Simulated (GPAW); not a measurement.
ZnS:

```
CELL_PARAMETERS angstrom
0.00000 2.70200 2.70200
2.70200 0.00000 2.70200
2.70200 2.70200 0.00000
ATOMIC_POSITIONS crystal
Zn 0.75000 0.75000 0.75000
S 0.00000 0.00000 0.00000
```

| Property | Result |
| --- | --- |
| Program | GPAW 26.7.0 |
| Task | relaxation of cell and atoms |
| Functional | PBEsol |
| Potentials or basis | PAW data sets generated in the run's folder for this functional |
| Cutoff | 600 eV |
| Basis | pw |
| k mesh | 9 × 9 × 9 |
| Occupations | fermi-dirac, width 0.05 eV |
| Spin | no spin polarisation |

At the start: pressure -2.0 GPa; volume 19.73 Å³/atom.

Question: How do energy, volume and symmetry change on relaxing?

Answer: Over 3 steps the energy falls by 3.1 meV/atom and the volume is 19.19 Å³/atom (-2.7 %); space group F-43m (No. 216, to 0.05 Å).

Step by step:
```tsv
step	energy change (eV)	largest force (eV/Å)	pressure (GPa)	volume (Å³)
1	0.0000	0.0000	-1.99	39.45
2	-0.0022	0.0000	-1.62	39.25
3	-0.0062	0.0000	0.06	38.39
```

Final structure:
```
CELL_PARAMETERS angstrom
0.00000 2.67748 2.67748
2.67748 0.00000 2.67748
2.67748 2.67748 0.00000
ATOMIC_POSITIONS crystal
Zn 0.75000 0.75000 0.75000
S 0.00000 0.00000 0.00000
```

Caveat: the real-space grid changes only in steps as the cell moves.

Timing: the PBEsol cell relaxation behind this (2 atoms in its input) took 48 s on one thread of Arm Neoverse V2. The host was shared, so the time is rough.
